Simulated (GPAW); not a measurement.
Crystal: FeI2.

```
CELL_PARAMETERS angstrom
4.04000 0.00000 0.00000
-2.02000 3.49874 0.00000
0.00000 0.00000 6.75000
ATOMIC_POSITIONS crystal
I 0.66667 0.33333 0.75000
I 0.33333 0.66667 0.25000
Fe 0.00000 0.00000 0.00000
```

Base run:

- Program: GPAW 26.7.0
- Functional: PBEsol
- Potentials or basis: PAW data sets generated in the run's folder for this functional
- Cutoff: 450 eV
- Basis: pw
- k mesh: 6 × 6 × 3
- Occupations: fermi-dirac, width 0.05 eV
- Spin: collinear spin, ferromagnetic start
- Starting moments: [0.0, 0.0, 4.0] μB

Its results: band gap on the k mesh none (metal or under the smearing width); pressure -4.0 GPa; net moment 4.00 μB per cell; site moments I +0.13; Fe +3.32 μB; largest force 0.722 eV/Å.

Task: The run is repeated on the same cell with these changes: functional from PBEsol to LDA; potentials or basis from PAW data sets generated in the run's folder for this functional to the program's PAW data sets (release 1.2.1) made for this functional. What comes out?

Result: Band gap on the k mesh none (metal or under the smearing width); pressure -5.7 GPa; net moment 4.00 μB per cell; site moments I +0.14; Fe +3.28 μB; largest force 0.857 eV/Å.

Caveats: the cutoff is short for stress and forces, so pressures can be off by a GPa or more; the cell's inner coordinates are idealised or old, which leaves forces on the atoms; semilocal functionals often make such compounds metallic where correlation or magnetic order opens a gap, which also shifts bond lengths; this functional lacks dispersion, which binds the layers, so the pressure and a relaxed spacing across them are unreliable (some runs).

Not every run made on this cell is shown here.

Wall-clock times with 3 atoms in the input: LDA single point, 32 s on one thread of Arm Neoverse V1; PBEsol single point, 33 s on one thread of Arm Neoverse V2. This isn't a like-for-like benchmark. The hosts were shared with other jobs, which can slow a run.
